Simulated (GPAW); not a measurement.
Crystal: CdTe.

```xyz
2
Lattice="0.0000 3.2050 3.2050 3.2050 0.0000 3.2050 3.2050 3.2050 0.0000" Properties=species:S:1:pos:R:3 pbc="T T T"
Te    4.8075    4.8075    4.8075
Cd    0.0000    0.0000    0.0000
```

| Quantity | Value |
| --- | --- |
| Program | GPAW 26.7.0 |
| Task | relaxation of cell and atoms |
| Functional | PBE |
| Potentials or basis | GPAW PAW data sets (gpaw-data 1.2.1) |
| Cutoff | 600 eV |
| Basis | pw |
| k mesh | 7 × 7 × 7 |
| Occupations | fermi-dirac, width 0.05 eV |
| Spin | no spin polarisation |

At the start: pressure 3.8 GPa; volume 32.92 Å³/atom.

Where does the relaxation end?

Over 12 steps the energy falls by 32.9 meV/atom and the volume is 35.98 Å³/atom (+9.3 %); space group F-43m (No. 216, to 0.05 Å).

The path:
| step | energy change (eV) | largest force (eV/Å) | pressure (GPa) | volume (Å³) |
| --- | --- | --- | --- | --- |
| 1 | 0.0000 | 0.0000 | 3.81 | 65.84 |
| 2 | -0.0171 | 0.0000 | 3.21 | 66.62 |
| 3 | -0.0417 | 0.0000 | 2.16 | 68.09 |
| 4 | -0.0607 | 0.0000 | 0.93 | 70.07 |
| 5 | -0.0655 | 0.0000 | -0.25 | 72.32 |
| 6 | -0.0655 | 0.0000 | -0.24 | 72.31 |
| 7 | -0.0655 | 0.0000 | -0.22 | 72.28 |
| 8 | -0.0656 | 0.0000 | -0.20 | 72.24 |
| 9 | -0.0657 | 0.0000 | -0.18 | 72.18 |
| 10 | -0.0657 | 0.0000 | -0.14 | 72.11 |
| 11 | -0.0658 | 0.0000 | -0.11 | 72.04 |
| 12 | -0.0658 | 0.0000 | -0.07 | 71.96 |

Final structure:
```
Te Cd
1.0
     0.00000    3.30127    3.30127
     3.30127    0.00000    3.30127
     3.30127    3.30127    0.00000
Te Cd
1 1
Direct
  0.75000 0.75000 0.75000
  0.00000 0.00000 0.00000
```

Caveat: the real-space grid changes only in steps as the cell moves.

Cost: the PBE cell relaxation behind this (2 atoms in its input) took 2.8 min of wall time on one thread of Arm Neoverse V1. The host was shared, so the time is rough.
